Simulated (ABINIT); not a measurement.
# TePd (P6_3/mmc) in ABINIT: notebook

One crystal, TePd, is run at these levels: r2SCAN, LDA, PBEsol, PBE; tasks: single point.

All numbers are computed with ABINIT 10.8.3 (patched build); they aren't measurements. Logs are shortened: lines on timing, memory, paths and dates and some standing lists are left out, and cuts for length are marked. The log counts tension as positive stress, the text compression.

### 1 Starting point

Symmetry: P6_3/mmc, No. 194, hexagonal system. The conventional cell has a = 4.152 Å, b = 4.152 Å, c = 5.672 Å, α = 90.00°, β = 90.00°, γ = 120.00°. Te (site symmetry -6m2) is surrounded by 6 Pd at 2.79 Å. Around Pd (site symmetry -3m) lie 6 Te at 2.79 Å and 2 Pd at 2.84 Å.

### 2 Single point, r2SCAN

Input file run.abi:

```
# Pseudopotentials
pp_dirpath "./"
pseudos "Te.GGA_PBE-JTH.xml, Pd.GGA_PBE-JTH.xml"

# Structure
acell 4.1521 4.1521 5.6719 Angstrom
rprim
     1.0000000000     0.0000000000     0.0000000000
    -0.5000000000     0.8660254038     0.0000000000
     0.0000000000     0.0000000000     1.0000000000
ntypat 2
znucl 52 46
natom 4
typat 1 1 2 2
xred
     0.6666666667     0.3333333333     0.7500000000
     0.3333333333     0.6666666667     0.2500000000
     0.0000000000     0.0000000000     0.5000000000
     0.0000000000     0.0000000000     0.0000000000

# Plane-wave basis
ecut 28.0
pawecutdg 50.0

# k points
kptopt 1
ngkpt 4 4 3
nshiftk 1
shiftk 0.0 0.0 0.0

# Exchange and correlation
ixc -497498
usekden 1
pawxcdev 0

# Bands and occupations
nband 29
occopt 3
tsmear 0.05 eV

# SCF cycle
nstep 100
tolvrs 1.0e-7

# Output
iomode 3
prtwf 0
prtden 0
prteig 0
prtebands 0
enunit 1
prtvol 2
```

Potentials or basis: JTH PAW PBE v2.0.

The run is started by

```console
abinit run.abi > log 2>&1
```

run.abo:

```text
.Version 10.8.3 of ABINIT
 Symmetries : space group P6_3/m m c (#194); Bravais hP (primitive hexag.)
================================================================================
 Values of the parameters that define the memory need of the present run
     intxc =       0    ionmov =       0      iscf =      17    lmnmax =      18
     lnmax =       6     mgfft =      54  mpssoang =       3    mqgrid =    3412
     natom =       4  nloc_mem =       2    nspden =       1   nspinor =       1
    nsppol =       1      nsym =      24    n1xccc =       1    ntypat =       2
    occopt =       3   xclevel =       2
       mpw =        4070          nfft =       86400          nkpt =           8
 PAW method is used; the additional fine FFT grid is defined by:
   mgfftf=        72    nfftf =    180000
================================================================================
================================================================================

--------------------------------------------------------------------------------
------------- Echo of variables that govern the present computation ------------
--------------------------------------------------------------------------------
 -outvars: echo values of preprocessed input variables --------
            acell      7.8463318474E+00  7.8463318474E+00  1.0718337614E+01 Bohr
              amu      1.27600000E+02  1.06420000E+02
             ecut      2.80000000E+01 Hartree
           enunit           1
              ixc     -497498
         kptrlatt        4    0    0      0    4    0      0    0    3
          kptrlen      3.13853274E+01
            natom           4
            nband          29
            ngfft          40      40      54
          ngfftdg          50      50      72
             nkpt           8
            nstep         100
             nsym          24
           ntypat           2
           occopt           3
        pawecutdg      5.00000000E+01 Hartree
         pawxcdev           0
           prtden           0
        prtebands           0
           prteig           0
          prtkden           1
           prtvol           2
            prtwf           0
            rprim      1.0000000000E+00  0.0000000000E+00  0.0000000000E+00
                      -5.0000000000E-01  8.6602540380E-01  0.0000000000E+00
                       0.0000000000E+00  0.0000000000E+00  1.0000000000E+00
          spgroup         194
           tolvrs      1.00000000E-07
           tsmear      1.83746611E-03 Hartree
            typat      1  1  2  2
          usekden           1
           useylm           1
           xangst      2.0760500000E+00  1.1986080264E+00  4.2539250000E+00
                       2.3650656873E-16  2.3972160527E+00  1.4179750000E+00
                       7.6829283676E-17  5.3228889135E-16  2.8359500000E+00
                       7.6829283676E-17  5.3228889135E-16  6.2970739734E-16
            xcart      3.9231659237E+00  2.2650409022E+00  8.0387532102E+00
                       4.4693264187E-16  4.5300818043E+00  2.6795844034E+00
                       1.4518630460E-16  1.0058802245E-15  5.3591688068E+00
                       1.4518630460E-16  1.0058802245E-15  1.1899745204E-15
             xred      6.6666666667E-01  3.3333333333E-01  7.5000000000E-01
                       3.3333333333E-01  6.6666666667E-01  2.5000000000E-01
                       9.2518585385E-17  1.4802973662E-16  5.0000000000E-01
                       9.2518585385E-17  1.4802973662E-16  1.1102230246E-16
            znucl       52.00000   46.00000

================================================================================

 chkinp: Checking input parameters for consistency.

================================================================================
== DATASET  1 ==================================================================

--- !DatasetInfo
iteration_state: {dtset: 1, }
dimensions: {natom: 4, nkpt: 8, mband: 29, nsppol: 1, nspinor: 1, nspden: 1, mpw: 4070, }
cutoff_energies: {ecut:  28.0, pawecutdg:  50.0, }
electrons: {nelect:   4.80000000E+01, charge:   0.00000000E+00, occopt:   3.00000000E+00, tsmear:   1.83746611E-03, }
meta: {optdriver: 0, ionmov: 0, optcell: 0, iscf: 17, paral_kgb: 0, }
...

 Real(R)+Recip(G) space primitive vectors, cartesian coordinates (Bohr,Bohr^-1):
 R(1)=  7.8463318  0.0000000  0.0000000  G(1)=  0.1274481  0.0735822  0.0000000
 R(2)= -3.9231659  6.7951227  0.0000000  G(2)=  0.0000000  0.1471644  0.0000000
 R(3)=  0.0000000  0.0000000 10.7183376  G(3)=  0.0000000  0.0000000  0.0932981
 Unit cell volume ucvol=  5.7146733E+02 bohr^3
 Angles (23,13,12)=  9.00000000E+01  9.00000000E+01  1.20000000E+02 degrees

 Coarse grid specifications (used for wave-functions):

 getcut: wavevector=  0.0000  0.0000  0.0000  ngfft=  40  40  54
         ecut(hartree)=     28.000   => boxcut(ratio)=   2.11506

 Fine grid specifications (used for densities):

 getcut: wavevector=  0.0000  0.0000  0.0000  ngfft=  50  50  72
         ecut(hartree)=     50.000   => boxcut(ratio)=   2.00248

--- Pseudopotential description ------------------------------------------------
- pspini: atom type   1  psp file is ./Te.GGA_PBE-JTH.xml
[... 146 lines left out ...]
   0.2500  0.2500  0.3333    1  8.16329E-10 kpt; spin; max resid(k); each band:
  1.26E-10 1.15E-10 5.71E-11 3.60E-11 4.04E-11 3.38E-11 3.71E-11 1.50E-11
  3.13E-11 9.11E-12 4.14E-11 2.78E-11 5.04E-11 4.55E-11 3.81E-11 3.08E-11
  1.36E-11 2.05E-11 3.24E-12 8.76E-12 7.05E-12 2.59E-11 1.28E-11 2.53E-11
  3.25E-11 3.49E-11 1.32E-10 5.47E-11 8.16E-10
 reduced coordinates (array xred) for    4 atoms
       0.666666666667      0.333333333333      0.750000000000
       0.333333333333      0.666666666667      0.250000000000
       0.000000000000      0.000000000000      0.500000000000
       0.000000000000      0.000000000000      0.000000000000
 rms dE/dt=  9.3276E-28; max dE/dt=  2.1541E-27; dE/dt below (all hartree)
    1       0.000000000000      0.000000000000      0.000000000000
    2       0.000000000000     -0.000000000000      0.000000000000
    3       0.000000000000      0.000000000000      0.000000000000
    4       0.000000000000      0.000000000000      0.000000000000

 cartesian coordinates (angstrom) at end:
    1      2.07605000000000     1.19860802637266     4.25392500000000
    2      0.00000000000000     2.39721605274532     1.41797500000000
    3      0.00000000000000     0.00000000000000     2.83595000000000
    4      0.00000000000000     0.00000000000000     0.00000000000000

 cartesian forces (hartree/bohr) at end:
    1     -0.00000000000000    -0.00000000000000    -0.00000000000000
    2      0.00000000000000     0.00000000000000    -0.00000000000000
    3      0.00000000000000     0.00000000000000    -0.00000000000000
    4      0.00000000000000     0.00000000000000    -0.00000000000000
 frms,max,avg= 1.5002217E-28 3.7644838E-28   0.000E+00  0.000E+00  0.000E+00 h/b

 cartesian forces (eV/Angstrom) at end:
    1     -0.00000000000000    -0.00000000000000    -0.00000000000000
    2      0.00000000000000     0.00000000000000    -0.00000000000000
    3      0.00000000000000     0.00000000000000    -0.00000000000000
    4      0.00000000000000     0.00000000000000    -0.00000000000000
 frms,max,avg= 7.7144500E-27 1.9357754E-26   0.000E+00  0.000E+00  0.000E+00 e/A
 length scales=  7.846331847382  7.846331847382 10.718337613536 bohr
              =  4.152100000000  4.152100000000  5.671900000000 angstroms
 Fermi (or HOMO) energy (eV) =  -0.61857   Average Vxc (eV)= -11.59234
 Eigenvalues (   eV  ) for nkpt=   8  k points:
 kpt#   1, nband= 29, wtk=  0.02083, kpt=  0.0000  0.0000  0.0000 (reduced coord)
 -87.63772  -87.62430  -52.64102  -52.59344  -52.59344  -52.57666  -52.57666  -52.47106
 -14.67229  -12.15924   -7.44030   -6.32974   -6.32974   -5.23373   -4.44050   -4.44050
  -3.98741   -3.98741   -2.87135   -2.87135   -1.83901   -1.83901   -0.96687   -0.24367
   1.19022    1.19022    2.14063    3.32930    5.07839
 kpt#   2, nband= 29, wtk=  0.12500, kpt=  0.2500  0.0000  0.0000 (reduced coord)
 -87.63768  -87.62427  -52.64074  -52.59487  -52.59380  -52.57780  -52.57694  -52.47095
 -14.10624  -12.37525   -6.66755   -6.16009   -5.99772   -5.66530   -5.01695   -4.64593
  -4.63020   -3.76447   -3.25663   -2.96889   -2.88117   -2.49176   -1.42999   -0.78967
   0.32768    1.22805    3.47465    5.09478    5.15542
 kpt#   3, nband= 29, wtk=  0.06250, kpt=  0.5000  0.0000  0.0000 (reduced coord)
 -87.63765  -87.62424  -52.64046  -52.59630  -52.59416  -52.57893  -52.57722  -52.47084
 -13.06983  -12.89857   -7.48437   -6.08145   -5.64718   -5.14998   -4.71414   -4.63573
  -4.19964   -3.74996   -3.72596   -3.51935   -3.05063   -2.88439   -2.87942   -2.13546
   0.23388    1.66099    3.60269    3.90026    4.78434
 kpt#   4, nband= 29, wtk=  0.12500, kpt=  0.2500  0.2500  0.0000 (reduced coord)
 -87.63765  -87.62424  -52.64046  -52.59577  -52.59470  -52.57850  -52.57764  -52.47084
[... 8 lines left out ...]
 kpt#   6, nband= 29, wtk=  0.25000, kpt=  0.2500  0.0000  0.3333 (reduced coord)
 -87.63433  -87.62762  -52.59863  -52.59061  -52.58959  -52.58207  -52.58116  -52.51374
 -13.74809  -12.89978   -6.78826   -6.17045   -5.81601   -4.98641   -4.88324   -4.72237
  -4.31836   -3.92669   -3.62341   -3.50199   -2.42858   -1.75342   -1.56150   -1.21524
  -0.12092    0.33512    3.53993    3.86967    6.19123
 kpt#   7, nband= 29, wtk=  0.12500, kpt=  0.5000  0.0000  0.3333 (reduced coord)
 -87.63430  -87.62759  -52.59840  -52.59196  -52.58993  -52.58328  -52.58146  -52.51359
 -12.99022  -12.90034   -7.36502   -6.65307   -5.78006   -5.03168   -4.98494   -4.57816
  -4.22616   -3.64397   -3.54028   -3.43747   -3.31007   -3.14613   -1.97038   -1.04202
  -0.04346    0.56426    2.32110    3.70823    6.86829
 kpt#   8, nband= 29, wtk=  0.25000, kpt=  0.2500  0.2500  0.3333 (reduced coord)
 -87.63430  -87.62759  -52.59840  -52.59146  -52.59044  -52.58283  -52.58191  -52.51359
 -13.10628  -12.79403   -6.87097   -6.62279   -5.96646   -5.53967   -5.14626   -4.41365
  -4.17163   -3.69267   -3.62165   -3.33478   -3.18589   -2.73887   -2.58099   -1.91041
  -0.01163    1.23116    4.40053    4.75947    5.55175
 Total charge density [el/Bohr^3]
)     Maximum=    1.0212E+00  at reduced coord.    0.0000    0.0000    0.5000
)Next maximum=    1.0212E+00  at reduced coord.    0.0000    0.0000    0.0000
)     Minimum=   -2.3536E-02  at reduced coord.    0.3200    0.6600    0.2500
)Next minimum=   -2.3536E-02  at reduced coord.    0.3400    0.6600    0.2500
   Integrated=    4.8000E+01

--- !EnergyTerms
iteration_state     : {dtset: 1, }
comment             : Components of total free energy in Hartree
kinetic             :  3.16248711843311E+01
hartree             :  6.26945825961028E+01
xc                  : -1.57546009307442E+01
Ewald energy        : -1.75437857170343E+02
psp_core            :  2.61559498281151E+01
local_psp           : -1.80672882025881E+02
PAW spherical_terms :  5.50969503102967E+01
internal            : -1.96292986208122E+02
'-kT*entropy'       : -1.00661180620753E-03
total_energy        : -1.96293992819929E+02
total_energy_eV     : -5.34143165638890E+03
...

--- !EnergyTermsDC
iteration_state     : {dtset: 1, }
comment             : '"Double-counting" decomposition of free energy'
band_energy         : -4.22266749548292E+01
Ewald energy        : -1.75437857170343E+02
psp_core            :  2.61559498281151E+01
xc_dc               : -6.23965711329078E+01
PAW spherical_terms :  5.76120792815388E+01
internal            : -1.96293074148426E+02
'-kT*entropy'       : -1.00661180620753E-03
total_energy_dc     : -1.96294080760232E+02
total_energy_dc_eV  : -5.34143404936646E+03
...

--- !EnergyTermsWithPAWCore
iteration_state     : {dtset: 1, }
comment             : 'Components of total free energy, including PAW core contributions'
Total energy        : -2.36833427400248E+04
Total energy DC     : -2.36833428279651E+04
Total energy (eV)   : -6.44456586894766E+05
Total energy DC (eV): -6.44456589287743E+05
...

 Cartesian components of stress tensor (hartree/bohr^3)
  sigma(1 1)= -1.57723092E-04  sigma(3 2)=  0.00000000E+00
  sigma(2 2)= -1.57723093E-04  sigma(3 1)=  0.00000000E+00
  sigma(3 3)= -1.44495916E-04  sigma(2 1)=  0.00000000E+00

-Cartesian components of stress tensor (GPa)         [Pressure=  4.5107E+00 GPa]
- sigma(1 1)= -4.64037357E+00  sigma(3 2)=  0.00000000E+00
- sigma(2 2)= -4.64037361E+00  sigma(3 1)=  0.00000000E+00
- sigma(3 3)= -4.25121661E+00  sigma(2 1)=  0.00000000E+00

== END DATASET(S) ==============================================================
================================================================================

 -outvars: echo values of variables after computation  --------
            acell      7.8463318474E+00  7.8463318474E+00  1.0718337614E+01 Bohr
           etotal     -1.9629408076E+02
            fcart     -1.0295174645E-28 -3.7644838401E-28 -0.0000000000E+00
                       3.4317248818E-29  3.3682223832E-28 -0.0000000000E+00
                       3.4317248818E-29  1.9813072843E-29 -0.0000000000E+00
                       3.4317248818E-29  1.9813072843E-29 -0.0000000000E+00
            rprim      1.0000000000E+00  0.0000000000E+00  0.0000000000E+00
                      -5.0000000000E-01  8.6602540380E-01  0.0000000000E+00
                       0.0000000000E+00  0.0000000000E+00  1.0000000000E+00
           strten     -1.5772309167E-04 -1.5772309330E-04 -1.4449591555E-04
                       0.0000000000E+00  0.0000000000E+00  0.0000000000E+00
           xangst      2.0760500000E+00  1.1986080264E+00  4.2539250000E+00
                       2.3650656873E-16  2.3972160527E+00  1.4179750000E+00
                       7.6829283676E-17  5.3228889135E-16  2.8359500000E+00
                       7.6829283676E-17  5.3228889135E-16  6.2970739734E-16
             xred      6.6666666667E-01  3.3333333333E-01  7.5000000000E-01
                       3.3333333333E-01  6.6666666667E-01  2.5000000000E-01
                       9.2518585385E-17  1.4802973662E-16  5.0000000000E-01
                       9.2518585385E-17  1.4802973662E-16  1.1102230246E-16
 Calculation completed.
```

Run time: 3.7 min. Hardware: 1 thread of Intel Xeon 6975P-C (Granite Rapids), shared host; peak memory 0.24 GiB.

What came out:

```yaml
Free_energy: -5341.4340 eV
Pressure: 4.5 GPa
Band_gap_on_the_k_mesh: none (metal or under the smearing width)
Valence_electrons_inside_the_program's_atomic_spheres: Te 3.09; Pd 16.98
```

Levels at points of the mesh, in eV from the Fermi level:
```csv
k point,band 22,band 23,band 24,band 25,band 26,band 27
"(0.00, 0.00, 0.00)",-1.22,-0.35,0.37,1.81,1.81,2.76
"(0.50, 0.00, 0.00)",-2.27,-2.26,-1.52,0.85,2.28,4.22
```

Caveat: the k mesh is coarse (spacing up to 0.44 Å⁻¹), so the values aren't converged; totals of a meta-GGA on PAW files have another zero than those of a GGA; the PAW data sets were made with another functional, which shifts forces and pressure a little. Spin-orbit coupling is left out, which matters for the levels of Te.

### 3 Single point, r2SCAN

run.abi: that of step 2 with these lines changed.

```diff
@@ -26,3 +26,3 @@
 kptopt 1
-ngkpt 4 4 3
+ngkpt 3 3 2
 nshiftk 1
```

Potentials or basis: JTH PAW PBE v2.0.

The run is started by

```console
abinit run.abi > log 2>&1
```

run.abo:

```text
.Version 10.8.3 of ABINIT
 Symmetries : space group P6_3/m m c (#194); Bravais hP (primitive hexag.)
================================================================================
 Values of the parameters that define the memory need of the present run
     intxc =       0    ionmov =       0      iscf =      17    lmnmax =      18
     lnmax =       6     mgfft =      54  mpssoang =       3    mqgrid =    3412
     natom =       4  nloc_mem =       2    nspden =       1   nspinor =       1
    nsppol =       1      nsym =      24    n1xccc =       1    ntypat =       2
    occopt =       3   xclevel =       2
       mpw =        4056          nfft =       86400          nkpt =           6
 PAW method is used; the additional fine FFT grid is defined by:
   mgfftf=        72    nfftf =    180000
================================================================================
================================================================================

--------------------------------------------------------------------------------
------------- Echo of variables that govern the present computation ------------
--------------------------------------------------------------------------------
 -outvars: echo values of preprocessed input variables --------
            acell      7.8463318474E+00  7.8463318474E+00  1.0718337614E+01 Bohr
              amu      1.27600000E+02  1.06420000E+02
             ecut      2.80000000E+01 Hartree
           enunit           1
              ixc     -497498
         kptrlatt        3    0    0      0    3    0      0    0    2
[... 319 lines left out ...]
Total energy DC     : -2.36833308283461E+04
Total energy (eV)   : -6.44456255365623E+05
Total energy DC (eV): -6.44456262761475E+05
...

 Cartesian components of stress tensor (hartree/bohr^3)
  sigma(1 1)= -1.66585199E-04  sigma(3 2)=  0.00000000E+00
  sigma(2 2)= -1.66585200E-04  sigma(3 1)=  0.00000000E+00
  sigma(3 3)= -1.01843691E-04  sigma(2 1)=  0.00000000E+00

-Cartesian components of stress tensor (GPa)         [Pressure=  4.2662E+00 GPa]
- sigma(1 1)= -4.90110575E+00  sigma(3 2)=  0.00000000E+00
- sigma(2 2)= -4.90110580E+00  sigma(3 1)=  0.00000000E+00
- sigma(3 3)= -2.99634485E+00  sigma(2 1)=  0.00000000E+00

== END DATASET(S) ==============================================================
================================================================================

 -outvars: echo values of variables after computation  --------
            acell      7.8463318474E+00  7.8463318474E+00  1.0718337614E+01 Bohr
           etotal     -1.9628208114E+02
            fcart      6.8634497636E-29  3.9626145685E-29 -0.0000000000E+00
                       6.8634497636E-29  3.9626145685E-29 -0.0000000000E+00
                      -6.8634497636E-29 -3.9626145685E-29 -0.0000000000E+00
                      -6.8634497636E-29 -3.9626145685E-29 -0.0000000000E+00
            rprim      1.0000000000E+00  0.0000000000E+00  0.0000000000E+00
                      -5.0000000000E-01  8.6602540380E-01  0.0000000000E+00
                       0.0000000000E+00  0.0000000000E+00  1.0000000000E+00
           strten     -1.6658519867E-04 -1.6658520031E-04 -1.0184369131E-04
                       0.0000000000E+00  0.0000000000E+00  0.0000000000E+00
           xangst      2.0760500000E+00  1.1986080264E+00  4.2539250000E+00
                       2.3650656873E-16  2.3972160527E+00  1.4179750000E+00
                       7.6829283676E-17  5.3228889135E-16  2.8359500000E+00
                       7.6829283676E-17  5.3228889135E-16  6.2970739734E-16
             xred      6.6666666667E-01  3.3333333333E-01  7.5000000000E-01
                       3.3333333333E-01  6.6666666667E-01  2.5000000000E-01
                       9.2518585385E-17  1.4802973662E-16  5.0000000000E-01
                       9.2518585385E-17  1.4802973662E-16  1.1102230246E-16
 Calculation completed.
```

Wall time 2 min (1 thread of Intel Xeon 6975P-C (Granite Rapids), shared host); peak memory 0.23 GiB.

Results:

```yaml
Free_energy: -5341.1075 eV
Pressure: 4.3 GPa
Band_gap_on_the_k_mesh: none (metal or under the smearing width)
Valence_electrons_inside_the_program's_atomic_spheres: Te 3.09; Pd 16.97
```

Stress tensor (GPa, compression positive):
```
4.90 0.00 0.00
0.00 4.90 0.00
0.00 0.00 3.00
```

Levels at points of the mesh, in eV from the Fermi level:
```csv
k point,band 20,band 21,band 22,band 23,band 24,band 25,band 26,band 27,band 28,band 29
"(0.00, 0.00, 0.00)",-2.21,-1.10,-1.10,-0.30,0.48,1.89,1.89,2.88,4.05,5.82
"(0.00, 0.00, 0.50)",-3.18,-1.79,-1.79,0.95,0.95,0.95,0.95,5.07,5.07,6.51
```

Caveat: the k mesh is coarse (spacing up to 0.58 Å⁻¹), so the values aren't converged; totals of a meta-GGA on PAW files have another zero than those of a GGA; the PAW data sets were made with another functional, which shifts forces and pressure a little. The run has no spin-orbit coupling, so splittings on Te are missing.

(Continued in part 2 of 2.)
